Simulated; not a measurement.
## Several inputs for SrPd3O4

Cell: a measured structure from the Crystallography Open Database (COD), atoms as given.

```cif
data_SrPd3O4
_symmetry_space_group_name_H-M 'Pm-3n'
_symmetry_Int_Tables_number 223
_cell_length_a 5.8260
_cell_length_b 5.8260
_cell_length_c 5.8260
_cell_angle_alpha 90.000
_cell_angle_beta 90.000
_cell_angle_gamma 90.000
loop_
_atom_site_label
_atom_site_type_symbol
_atom_site_symmetry_multiplicity
_atom_site_Wyckoff_symbol
_atom_site_fract_x
_atom_site_fract_y
_atom_site_fract_z
Sr Sr 2 a 0.0000 0.0000 0.0000
Pd Pd 6 c 0.2500 0.0000 0.5000
O O 8 e 0.2500 0.2500 0.2500
```

One atom of each set is listed.

Reference run. All values are calculated (DFT, PBE, plane waves and PAW, scalar-relativistic, 420 eV cutoff, Γ-centred 6×6×6 k-points, Fermi–Dirac smearing 0.05 eV), not measured.

It gives V_zz (10²¹ V/m²) O -14.17 (η 0.00), Pd -8.15 (η 0.00), among others. Each of these runs changes the input as listed (caps on SCF iterations aside):

A. hamiltonian.xc: pbe → r2scan; hamiltonian.hubbard: not typed → {sites: [{species: Pd, l: d, u_eff: 3.0}], double_counting: amf}; scf.convergence.dr2_threshold: not typed → 1e-05
B. scf.mixing.preconditioner: not typed → ldos

(1) Which of these changes matter for the gradients?

Answers

(1) 

```json
{"run": "A", "O V_zz (η)": "-13.37 (0.00)", "Pd V_zz (η)": "-22.5 (0.00)", "largest change of a gradient tensor, all atoms": "14.37", "note": "converged; another functional; cutoff taken 500 eV; a gap opens"}
{"run": "B", "O V_zz (η)": "-14.17 (0.00)", "Pd V_zz (η)": "-8.15 (0.00)", "largest change of a gradient tensor, all atoms": "0.00", "note": "converged"}
```

Run A moves them most, on Pd (V_zz from -8.15 to -22.5).

Run A changes hamiltonian.xc, hamiltonian.hubbard, scf.convergence.dr2_threshold together, so the table can't tell their shares apart.

On the reference run: At this cell the PBE pressure is 6 GPa, so with PBE the cell would grow if it were relaxed. With no gap above 0.1 eV, as in a metal, the gradients can converge slowly in k. Without spin–orbit coupling (the program notes it for Pd) the gradients can shift by some per cent, and by up to a factor of two, as the program warns. With these PAW files V_zz is typically within 2 to 3 % of all-electron values, but misses above 10 % occur on Pd. Semilocal functionals make gaps too small and can close them, so the real compound need not be a metal.

Run times: 3 timed runs behind this (inputs of 16 atoms) took 40 to 97 s of wall time each, on one thread of Arm Neoverse V1. Launch command: `dft run input.yaml --threads 1 --pin off --max-ram 2560MiB --backend cpu --events-out ev --progress --plain --runs-dir out`. The hosts were shared, and the program was a development build.
